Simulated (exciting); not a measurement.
# TiNi (Pm-3m) in exciting: a series of runs, part 2 of 2

exciting sodium. Earlier steps stand in the parts before.

### 3 Band structure, LDA, collinear spin, ferromagnetic start

The input, input.xml:

```xml
<input>
  <title>TiNi</title>
  <structure speciespath="./" tshift="false">
    <crystal scale="1">
      <basevect>5.646626627970 0.000000000000 0.000000000000</basevect>
      <basevect>0.000000000000 5.646626627970 0.000000000000</basevect>
      <basevect>0.000000000000 0.000000000000 5.646626627970</basevect>
    </crystal>
    <species speciesfile="Ni.xml" rmt="2">
      <atom coord="0.000000000000 0.000000000000 0.000000000000" bfcmt="0 0 -8"/>
    </species>
    <species speciesfile="Ti.xml" rmt="2">
      <atom coord="0.500000000000 0.500000000000 0.500000000000" bfcmt="0 0 -8"/>
    </species>
  </structure>
  <groundstate do="fromscratch" ngridk="9 9 9" rgkmax="9" gmaxvr="14" lmaxapw="10" lmaxmat="10" lmaxvr="8" xctype="LDA_PW" stype="Fermi Dirac" swidth="0.00183747" nempty="28" ValenceRelativity="iora*" epsengy="1e-05" epspot="1e-05" maxscl="90" outputlevel="normal">
    <spin reducebf="0.5"/>
  </groundstate>
  <properties>
    <bandstructure>
      <plot1d>
        <path steps="80">
          <point coord="0 0 0" label="G"/>
          <point coord="0 0.5 0" label="X"/>
          <point coord="0.5 0.5 0" label="M"/>
          <point coord="0 0 0" label="G"/>
          <point coord="0.5 0.5 0.5" label="R"/>
          <point coord="0 0.5 0" label="X" breakafter="true"/>
          <point coord="0.5 0.5 0" label="M"/>
          <point coord="0.5 0.5 0.5" label="R"/>
        </path>
      </plot1d>
    </bandstructure>
  </properties>
</input>
```

Potentials or basis: all-electron LAPW+lo, shipped species files, valence relativity iora*.

Started as:

```console
> OMP_NUM_THREADS=1 exciting_smp
```

INFO.OUT:

```text
================================================================================
EXCITING SODIUM started
[... 10 lines left out ...]

 Lattice vectors (cartesian) :
      5.6466266280      0.0000000000      0.0000000000
      0.0000000000      5.6466266280      0.0000000000
      0.0000000000      0.0000000000      5.6466266280

 Reciprocal lattice vectors (cartesian) :
      1.1127325607      0.0000000000      0.0000000000
      0.0000000000      1.1127325607      0.0000000000
      0.0000000000      0.0000000000      1.1127325607

 Unit cell volume                           :     180.0392584406
 Brillouin zone volume                      :       1.3777562493

 Species :    1 (Ni)
     parameters loaded from                 :    Ni.xml
     name                                   :    nickel
     nuclear charge                         :     -28.00000000
     electronic charge                      :      28.00000000
     atomic mass                            :  106991.52300000
     muffin-tin radius                      :       2.00000000
     # of radial points in muffin-tin       :     350

     atomic positions (lattice) :
       1 :   0.00000000  0.00000000  0.00000000

     magnetic fields (cartesian) :
       1 :   0.00000000  0.00000000 -8.00000000

 Species :    2 (Ti)
     parameters loaded from                 :    Ti.xml
     name                                   :    titanium
     nuclear charge                         :     -22.00000000
     electronic charge                      :      22.00000000
     atomic mass                            :   87256.20311000
     muffin-tin radius                      :       2.00000000
     # of radial points in muffin-tin       :     350

     atomic positions (lattice) :
       1 :   0.50000000  0.50000000  0.50000000

     magnetic fields (cartesian) :
       1 :   0.00000000  0.00000000 -8.00000000

 Total number of atoms per unit cell        :       2

 Spin treatment                             :    spin-polarised
 Global magnetic field (cartesian) :        0.00000000   0.00000000   0.00000000
 collinear magnetisation in z-direction

 Number of Bravais lattice symmetries       :      48
 Number of crystal symmetries               :      48

 k-point grid                               :       9    9    9
 Total number of k-points                   :      35
 k-point set is reduced with crystal symmetries

 R^MT_min * |G+k|_max (rgkmax)              :       9.00000000
 Species with R^MT_min                      :       1 (Ni)
 Maximum |G+k| for APW functions            :       4.50000000
 Maximum |G| for potential and density      :      14.00000000

 G-vector grid sizes                        :      27    27    27
 Total number of G-vectors                  :    8385

 Maximum angular momentum used for
     APW functions                          :      10
     computing H and O matrix elements      :      10
     potential and density                  :       8
     inner part of muffin-tin               :       2

 Total nuclear charge                       :     -50.00000000
 Total electronic charge                    :      50.00000000
 Total core charge                          :      22.00000000
 Total valence charge                       :      28.00000000

 Number of empty states                     :      28
 Total number of valence states             :      86

 Maximum Hamiltonian size                   :     313
 Maximum number of plane-waves              :     288
 Total number of local-orbitals             :      25

 Exchange-correlation type                  :       3
     Perdew-Wang, Phys. Rev. B 45, 13244 (1992)

 Smearing scheme                            :    Fermi-Dirac
[... 19 lines left out ...]
+ SCF iteration number :    1                                                  +
++++++++++++++++++++++++++++++++++++++++++++++++++++++++++++++++++++++++++++++++
 Total energy                               :     -2375.49098104
 _______________________________________________________________
 Fermi energy                               :         0.37568841
 Kinetic energy                             :      2398.32617105
 Coulomb energy                             :     -4672.10556281
 Exchange energy                            :       -97.44589297
 Correlation energy                         :        -4.26569632
 No external B-field energy in total energy
[... 713 lines left out ...]
 Moments :
     interstitial                           :         0.00000591
     moment in muffin-tin spheres :
                  atom     1    Ni          :         0.00001164
                  atom     2    Ti          :         0.00001099
     total moment in muffin-tins            :         0.00002263
     total moment                           :         0.00002853

 RMS change in effective potential (target) :  0.301785E-07  ( 0.100000E-04)
 Absolute change in total energy   (target) :  0.995226E-05  ( 0.100000E-04)
 Charge distance                   (target) :  0.229869E-07  ( 0.100000E-04)

++++++++++++++++++++++++++++++++++++++++++++++++++++++++++++++++++++++++++++++++
| Convergency criteria checked for the last 2 iterations                       +
| Convergence targets achieved. Performing final SCF iteration                 +
++++++++++++++++++++++++++++++++++++++++++++++++++++++++++++++++++++++++++++++++
 Total energy                               :     -2370.43258494
 _______________________________________________________________
 Fermi energy                               :         0.36364010
 Kinetic energy                             :      2401.42606294
 Coulomb energy                             :     -4670.40495449
 Exchange energy                            :       -97.19377232
 Correlation energy                         :        -4.25992108
 No external B-field energy in total energy

 DOS at Fermi energy (states/Ha/cell)       :       101.32320138
[... 12 lines left out ...]
 Moments :
     interstitial                           :         0.00000097
     moment in muffin-tin spheres :
                  atom     1    Ni          :         0.00000196
                  atom     2    Ti          :         0.00000180
     total moment in muffin-tins            :         0.00000376
     total moment                           :         0.00000473

++++++++++++++++++++++++++++++++++++++++++++++++++++++++++++++++++++++++++++++++
[... 12 lines left out ...]
| EXCITING SODIUM stopped                                                      =
================================================================================
```

Results:

```yaml
Free_energy: -64502.7861 eV
Band_gap_on_the_k_mesh: none (metal or under the smearing width)
Net_moment: 0.00 μB per cell
All_electrons_inside_the_program's_atomic_spheres: Ni 26.40; Ti 19.51 (radii Ni 2.0, Ti 2.0 bohr)
```

Levels at the corners of the path, in eV from the Fermi level:
Spin up:
| point | band 10 | band 11 | band 12 | band 13 | band 14 | band 15 | band 16 | band 17 | band 18 | band 19 |
| --- | --- | --- | --- | --- | --- | --- | --- | --- | --- | --- |
| Γ | -3.93 | -2.04 | -2.04 | -2.04 | 0.43 | 0.43 | 2.60 | 2.60 | 2.60 | 8.64 |
| X | -2.80 | -2.14 | -2.14 | -1.73 | -0.77 | -0.64 | 0.61 | 0.61 | 2.22 | 3.80 |
| M | -2.80 | -2.80 | -1.32 | -0.78 | 0.52 | 0.52 | 0.90 | 2.30 | 2.30 | 3.05 |
| Γ | -3.93 | -2.04 | -2.04 | -2.04 | 0.43 | 0.43 | 2.60 | 2.60 | 2.60 | 8.64 |
| R | -2.86 | -2.17 | -2.17 | -2.17 | -1.30 | -1.30 | 3.12 | 3.12 | 6.04 | 8.08 |
| X | -2.80 | -2.14 | -2.14 | -1.73 | -0.77 | -0.64 | 0.61 | 0.61 | 2.22 | 3.80 |
| M | -2.80 | -2.80 | -1.32 | -0.78 | 0.52 | 0.52 | 0.90 | 2.30 | 2.30 | 3.05 |
| R | -2.86 | -2.17 | -2.17 | -2.17 | -1.30 | -1.30 | 3.12 | 3.12 | 6.04 | 8.08 |
Spin down:
```csv
point,band 11,band 12,band 13,band 14,band 15,band 16,band 17,band 18
Γ,-2.04,-2.04,-2.04,0.43,0.43,2.60,2.60,2.60
X,-2.14,-2.14,-1.73,-0.77,-0.64,0.61,0.61,2.22
M,-2.80,-1.32,-0.78,0.52,0.52,0.90,2.30,2.30
Γ,-2.04,-2.04,-2.04,0.43,0.43,2.60,2.60,2.60
R,-2.17,-2.17,-2.17,-1.30,-1.30,3.12,3.12,6.04
X,-2.14,-2.14,-1.73,-0.77,-0.64,0.61,0.61,2.22
M,-2.80,-1.32,-0.78,0.52,0.52,0.90,2.30,2.30
R,-2.17,-2.17,-2.17,-1.30,-1.30,3.12,3.12,6.04
```

Caveat: the log's total energy holds no entropy term; the free energy is that total less TS from the occupations; the starting moments collapsed, and a magnetic state may lie lower.
